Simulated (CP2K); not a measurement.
# MgSe (F-43m) in CP2K: further runs, part 2 of 3

CP2K 2026.2.

## (3) Band structure, PBEsol

Contents of mgse_bands.inp:

```
&GLOBAL
  PROJECT mgse_bands
  RUN_TYPE ENERGY_FORCE
  PRINT_LEVEL LOW
&END GLOBAL
&FORCE_EVAL
  METHOD QS
  STRESS_TENSOR ANALYTICAL
  &DFT
    BASIS_SET_FILE_NAME BASIS_MOLOPT_UZH
    POTENTIAL_FILE_NAME POTENTIAL_UZH
    &MGRID
      CUTOFF 1400
      REL_CUTOFF 60
      NGRIDS 4
    &END MGRID
    &QS
      METHOD GPW
      EPS_DEFAULT 1.0E-10
    &END QS
    &KPOINTS
      SCHEME MONKHORST-PACK 8 8 8
      GAMMA_CENTERED T
      SYMMETRY T
      SYMMETRY_BACKEND SPGLIB
    &END KPOINTS
    &SCF
      SCF_GUESS ATOMIC
      EPS_SCF 1.0E-6
      MAX_SCF 100
      ADDED_MOS 10
      CHOLESKY OFF
      EPS_EIGVAL 1.0E-7
      &DIAGONALIZATION ON
        ALGORITHM STANDARD
      &END DIAGONALIZATION
      &MIXING ON
        METHOD BROYDEN_MIXING
        ALPHA 0.4
        BETA 1.5
        NBUFFER 8
      &END MIXING
      &SMEAR ON
        METHOD FERMI_DIRAC
        ELECTRONIC_TEMPERATURE [K] 300.557
      &END SMEAR
    &END SCF
    &XC
      &XC_FUNCTIONAL
        &GGA_X_PBE_SOL
        &END GGA_X_PBE_SOL
        &GGA_C_PBE_SOL
        &END GGA_C_PBE_SOL
      &END XC_FUNCTIONAL
    &END XC
    &PRINT
      &KPOINTS ON
      &END KPOINTS
      &MULLIKEN ON
      &END MULLIKEN
      &MO ON
        ENERGIES T
        OCCUPATION_NUMBERS T
        &EACH
          QS_SCF 0
        &END EACH
        ADD_LAST NUMERIC
      &END MO
      &LOWDIN ON
      &END LOWDIN
      &HIRSHFELD ON
        SHAPE_FUNCTION DENSITY
      &END HIRSHFELD
      &BAND_STRUCTURE
        FILE_NAME bands.bs
        ADDED_MOS 4
        &KPOINT_SET
          UNITS B_VECTOR
          NPOINTS 6
          SPECIAL_POINT GAMMA 0.00000000 0.00000000 0.00000000
          SPECIAL_POINT X 0.50000000 0.00000000 0.50000000
          SPECIAL_POINT W 0.50000000 0.25000000 0.75000000
          SPECIAL_POINT K 0.37500000 0.37500000 0.75000000
          SPECIAL_POINT GAMMA 0.00000000 0.00000000 0.00000000
          SPECIAL_POINT L 0.50000000 0.50000000 0.50000000
          SPECIAL_POINT U 0.62500000 0.25000000 0.62500000
          SPECIAL_POINT W 0.50000000 0.25000000 0.75000000
          SPECIAL_POINT L 0.50000000 0.50000000 0.50000000
          SPECIAL_POINT K 0.37500000 0.37500000 0.75000000
        &END KPOINT_SET
        &KPOINT_SET
          UNITS B_VECTOR
          NPOINTS 6
          SPECIAL_POINT U 0.62500000 0.25000000 0.62500000
          SPECIAL_POINT X 0.50000000 0.00000000 0.50000000
        &END KPOINT_SET
      &END BAND_STRUCTURE
    &END PRINT
  &END DFT
  &SUBSYS
    &CELL
      ABC 4.1986978108 4.1986978108 4.1986978108
      ALPHA_BETA_GAMMA 59.9999999998 60.0000000003 60.0000000002
      PERIODIC XYZ
    &END CELL
    &COORD
      Se  6.2980467162 3.6361789670 2.5711668052
      Mg  0.0000000000 0.0000000000 0.0000000000
    &END COORD
    &KIND Se
      BASIS_SET TZVP-MOLOPT-PBE-GTH-q6
      POTENTIAL GTH-PBE-q6
    &END KIND
    &KIND Mg
      BASIS_SET TZVP-MOLOPT-PBE-GTH-q10
      POTENTIAL GTH-PBE-q10
    &END KIND
    &PRINT
      &ATOMIC_COORDINATES ON
      &END ATOMIC_COORDINATES
      &CELL ON
      &END CELL
    &END PRINT
  &END SUBSYS
  &PRINT
    &FORCES ON
    &END FORCES
    &STRESS_TENSOR ON
    &END STRESS_TENSOR
  &END PRINT
&END FORCE_EVAL
```

Potentials or basis: POTENTIAL_UZH Se GTH-PBE-q6, Mg GTH-PBE-q10; TZVP-MOLOPT-PBE-GTH basis.

Started as:

```bash
$ OMP_NUM_THREADS=1 cp2k.psmp -i mgse_bands.inp -o mgse_bands.out
```

mgse_bands.out:

```text

 CP2K| version string:                                       CP2K version 2026.2
 CP2K| Input file name                                            mgse_bands.inp

 GLOBAL| Force Environment number                                              1
 GLOBAL| Basis set file name                                    BASIS_MOLOPT_UZH
 GLOBAL| Potential file name                                       POTENTIAL_UZH
 GLOBAL| MM Potential file name                                     MM_POTENTIAL
 GLOBAL| Coordinate file name                                      __STD_INPUT__
 GLOBAL| Method name                                                        CP2K
 GLOBAL| Project name                                                 mgse_bands
 GLOBAL| Run type                                                   ENERGY_FORCE
 GLOBAL| FFT library                                                       FFTW3
[... 8 lines left out ...]
 GLOBAL| CPU model name                          AMD EPYC 7R43 64-Core Processor

 CELL| Volume [angstrom^3]:                                            52.339414
 CELL| Vector a [angstrom]:       4.199     0.000     0.000   |a| =     4.198698
 CELL| Vector b [angstrom]:       2.099     3.636     0.000   |b| =     4.198698
 CELL| Vector c [angstrom]:       2.099     1.212     3.428   |c| =     4.198698
 CELL| Angle (b,c), alpha [degree]:                                    60.000000
 CELL| Angle (a,c), beta  [degree]:                                    60.000000
 CELL| Angle (a,b), gamma [degree]:                                    60.000000
 CELL| Numerically orthorhombic:                                              NO
 CELL| Periodicity                                                           XYZ

[... 533 lines left out ...]
 KPOINTS| Number of k-point sets                                               2
 KPOINTS| Number of added MOs/bands                                            4
 KPOINTS| Number of k-points in set    1                                      55
 KPOINTS| In units of b-vector [2pi/Bohr]
 KPOINTS| Special point     1       GAMMA     0.000000     0.000000     0.000000
 KPOINTS| Special point     2           X     0.500000     0.000000     0.500000
 KPOINTS| Special point     3           W     0.500000     0.250000     0.750000
 KPOINTS| Special point     4           K     0.375000     0.375000     0.750000
 KPOINTS| Special point     5       GAMMA     0.000000     0.000000     0.000000
 KPOINTS| Special point     6           L     0.500000     0.500000     0.500000
 KPOINTS| Special point     7           U     0.625000     0.250000     0.625000
 KPOINTS| Special point     8           W     0.500000     0.250000     0.750000
 KPOINTS| Special point     9           L     0.500000     0.500000     0.500000
 KPOINTS| Special point    10           K     0.375000     0.375000     0.750000
 KPOINTS| Number of k-points in set    2                                       7
 KPOINTS| In units of b-vector [2pi/Bohr]
 KPOINTS| Special point     1           U     0.625000     0.250000     0.625000
 KPOINTS| Special point     2           X     0.500000     0.000000     0.500000

 ENERGY| Total FORCE_EVAL ( QS ) energy [hartree]            -72.661840590195752

 FORCES| Atomic forces [hartree/bohr]
 FORCES|   Atom     x               y               z               |f|
 FORCES|      1 -3.60979818E-06 -2.03672542E-06 -1.41167912E-06   4.37855356E-06
 FORCES|      2 -5.93947568E-06 -2.66959989E-06 -2.24186575E-06   6.88695121E-06
 FORCES| Sum    -9.54927386E-06 -4.70632531E-06 -3.65354487E-06
 FORCES| Total atomic force                                       1.12555106E-05

 STRESS| Analytical stress tensor [bar]
 STRESS|                        x                   y                   z
 STRESS|      x        1.56536110358E+04   6.78976662334E+01   4.80072955886E+01
 STRESS|      y        6.78976662334E+01   1.55750717094E+04   2.75940354426E+01
 STRESS|      z        4.80072955886E+01   2.75940354426E+01   1.55557692615E+04
 STRESS| 1/3 Trace                                             1.55948173356E+04
 STRESS| Determinant                                           3.79247231138E+12

 STRESS| Eigenvectors and eigenvalues of the analytical stress tensor [bar]
 STRESS|                        1                   2                   3
 STRESS| Eigenvalues   1.55358840951E+04   1.55362098410E+04   1.57123580706E+04
 STRESS|      x          -0.556790140855     -0.151395247301      0.816739994209
 STRESS|      y           0.794857611588     -0.382639189098      0.470944400399
 STRESS|      z           0.241217985124      0.911409200119      0.333387392670
```

Wall time 76 s (1 thread of AMD EPYC 7R43 (Zen 3), shared host); peak memory 0.77 GiB.

Results:

| Item | Value |
| --- | --- |
| Free energy | -1977.2292 eV |
| Pressure | 1.6 GPa |
| Band gap on the k mesh | 2.33 eV, direct |
| Band gap along the path | 2.33 eV, direct |
| Mulliken charges | Se -0.86; Mg +0.86 e |
| Hirshfeld charges | Se -0.28; Mg +0.28 e |

Levels at the corners of the path, in eV from the valence-band top:
| point | band 6 | band 7 | band 8 | band 9 | band 10 | band 11 |
| --- | --- | --- | --- | --- | --- | --- |
| Γ | 0.00 | 0.00 | 0.00 | 2.33 | 7.08 | 7.08 |
| X | -3.12 | -1.23 | -1.23 | 3.80 | 5.09 | 11.49 |
| W | -2.67 | -2.00 | -1.56 | 6.62 | 7.18 | 8.00 |
| K | -2.82 | -2.09 | -0.98 | 4.84 | 6.91 | 10.14 |
| Γ | 0.00 | 0.00 | 0.00 | 2.33 | 7.08 | 7.08 |
| L | -3.43 | -0.41 | -0.41 | 4.08 | 7.57 | 7.57 |
| U | -2.82 | -2.09 | -0.98 | 4.84 | 6.91 | 10.14 |
| W | -2.67 | -2.00 | -1.56 | 6.62 | 7.18 | 8.00 |
| L | -3.43 | -0.41 | -0.41 | 4.08 | 7.57 | 7.57 |
| K | -2.82 | -2.09 | -0.98 | 4.84 | 6.91 | 10.14 |
| U | -2.82 | -2.09 | -0.98 | 4.84 | 6.91 | 10.14 |
| X | -3.12 | -1.23 | -1.23 | 3.80 | 5.09 | 11.49 |

Caveat: Mulliken charges move with the basis; the potentials were made for another functional, which shifts forces and pressure; the basis of atomic orbitals isn't converged, which shifts pressures, moduli and gaps. PBEsol gaps usually lie below the measured ones, often by a third to a half.

(Part 2 of 3 ends here.)
